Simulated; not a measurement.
**Does relaxation matter for the field gradients of AlSbO₃?**

Start: a Materials Project structure (computed, not necessarily an observed phase), taken as it stands.

```
CELL_PARAMETERS angstrom
5.11810 0.00000 0.00000
0.00762 5.50321 0.00000
0.00809 0.01664 11.53030
ATOMIC_POSITIONS crystal
Al 0.99751 0.90202 0.73764
Al 0.50131 0.42825 0.26275
Al 0.49834 0.57179 0.76152
Al 0.00257 0.09819 0.23897
Sb 0.48998 0.05698 0.56551
Sb 0.00833 0.58132 0.43518
Sb 0.99094 0.41801 0.93375
Sb 0.51043 0.94457 0.06693
O 0.65120 0.47356 0.39882
O 0.84725 0.94399 0.60058
O 0.15322 0.05764 0.10184
O 0.34820 0.52602 0.89765
O 0.47706 0.33810 0.66286
O 0.02531 0.86357 0.33723
O 0.97562 0.13507 0.83653
O 0.52306 0.66163 0.16353
O 0.66630 0.16611 0.20164
O 0.83384 0.64030 0.79775
O 0.16595 0.35918 0.29932
O 0.33357 0.83369 0.70000
```

Atoms are numbered from 1 in the order listed; like atoms form one site, named after its first atom.

The numbers come from a DFT calculation (PBE, plane waves and PAW, scalar-relativistic, 420 eV cutoff, Γ-centred 5×4×2 k-points, Fermi–Dirac smearing 0.02 eV).

The largest force at the start is 0.16 eV/Å. Relaxing the ions at fixed cell moves them by 0.120 Å at most (atom 10, O) and 0.082 Å rms. End positions:

```
CELL_PARAMETERS angstrom
5.11810 0.00000 0.00000
0.00762 5.50321 0.00000
0.00809 0.01664 11.53030
ATOMIC_POSITIONS crystal
Al 0.00231 0.91432 0.73946
Al 0.49739 0.41600 0.26060
Al 0.50259 0.58379 0.76064
Al 0.99765 0.08587 0.23939
Sb 0.49533 0.06883 0.56634
Sb 0.00422 0.56965 0.43371
Sb 0.99540 0.42936 0.93379
Sb 0.50507 0.93209 0.06627
O 0.64689 0.46532 0.39639
O 0.85300 0.96413 0.60352
O 0.14748 0.03725 0.10343
O 0.35304 0.53326 0.89647
O 0.47519 0.35703 0.65859
O 0.02489 0.85810 0.34124
O 0.97460 0.14122 0.84148
O 0.52484 0.64376 0.15876
O 0.66057 0.15023 0.20314
O 0.83955 0.64819 0.79666
O 0.16039 0.35147 0.29671
O 0.33960 0.85012 0.70339
```

| site | atom | moved (Å) | first shell before | first shell after | V_zz before (10²¹ V/m²) | η before |
| --- | --- | --- | --- | --- | --- | --- |
| Al1 | 1 | 0.075 | 4 O at 1.72–1.81 Å | 4 O at 1.72–1.81 Å | -1.77 | 0.24 |
| Al3 | 3 | 0.070 | 4 O at 1.72–1.81 Å | 4 O at 1.72–1.81 Å | -1.68 | 0.31 |
| Sb5 | 5 | 0.071 | 3 O at 1.91–2.13 Å | 3 O at 1.91–2.14 Å | -38.7 | 0.61 |
| Sb6 | 6 | 0.070 | 3 O at 1.92–2.14 Å | 3 O at 1.91–2.14 Å | -38.9 | 0.62 |
| Sb7 | 7 | 0.067 | 3 O at 1.92–2.14 Å | 3 O at 1.91–2.14 Å | -38.9 | 0.62 |
| Sb8 | 8 | 0.074 | 3 O at 1.91–2.13 Å | 3 O at 1.91–2.14 Å | -38.6 | 0.61 |
| O10 | 10 | 0.120 | 1 Al at 1.77 Å, 1 Sb at 1.97 Å, angle 129° | 1 Al at 1.77 Å, 1 Sb at 1.97 Å, angle 130° | 7.05 | 0.28 |
| O11 | 11 | 0.117 | 1 Al at 1.77 Å, 1 Sb at 1.97 Å, angle 129° | 1 Al at 1.77 Å, 1 Sb at 1.97 Å, angle 130° | 7.06 | 0.29 |
| O14 | 14 | 0.055 | 1 Al at 1.72 Å, 1 Sb at 1.92 Å, angle 172° | 1 Al at 1.72 Å, 1 Sb at 1.91 Å, angle 168° | 9.47 | 0.17 |
| O15 | 15 | 0.067 | 1 Al at 1.72 Å, 1 Sb at 1.92 Å, angle 172° | 1 Al at 1.72 Å, 1 Sb at 1.91 Å, angle 168° | 9.46 | 0.17 |

**Question.** What are V_zz and η after the relaxation?

**Answer.** 

| site | atom | V_zz after | η after | change of V_zz |
| --- | --- | --- | --- | --- |
| Al1 | 1 | -1.72 | 0.26 | +0.05 |
| Al3 | 3 | -1.70 | 0.26 | -0.02 |
| Sb5 | 5 | -39.1 | 0.62 | -0.38 |
| Sb6 | 6 | -39.0 | 0.63 | -0.09 |
| Sb7 | 7 | -39.0 | 0.63 | -0.13 |
| Sb8 | 8 | -39.1 | 0.63 | -0.44 |
| O10 | 10 | 7.21 | 0.18 | +0.16 |
| O11 | 11 | 7.19 | 0.18 | +0.13 |
| O14 | 14 | 9.28 | 0.18 | -0.19 |
| O15 | 15 | 9.28 | 0.18 | -0.18 |

The largest change of V_zz is on Sb8, from -38.6 to -39.1. The whole tensor moves most on Sb5, by 2.36 along its most changed direction. In per cent, |V_zz| changes by -3 to +1 on Al, 0 to +1 on Sb, -2 to +2 on O (all sites that start above 0.5). The table leaves out 10 of the 20 sites, with |V_zz| up to 9.43; their tensors move by 0.43 at most along any direction. The statements above cover all sites.

Without spin–orbit coupling (the program notes it for Sb) the gradients can shift by some per cent, and by up to a factor of two, as the program warns. With these PAW files V_zz is typically within 2 to 3 % of all-electron values, but misses above 10 % occur on Sb.

Of two timed runs behind this (inputs of 20 atoms), the shorter took 63 s of wall time and the longer 3 min, on 2 threads of Arm Neoverse V1. Launch command: `dft run input.yaml --threads 2 --pin off --max-ram 5120MiB --backend cpu --events-out ev --progress --plain --runs-dir out`. The hosts were shared, and the program was a development build.
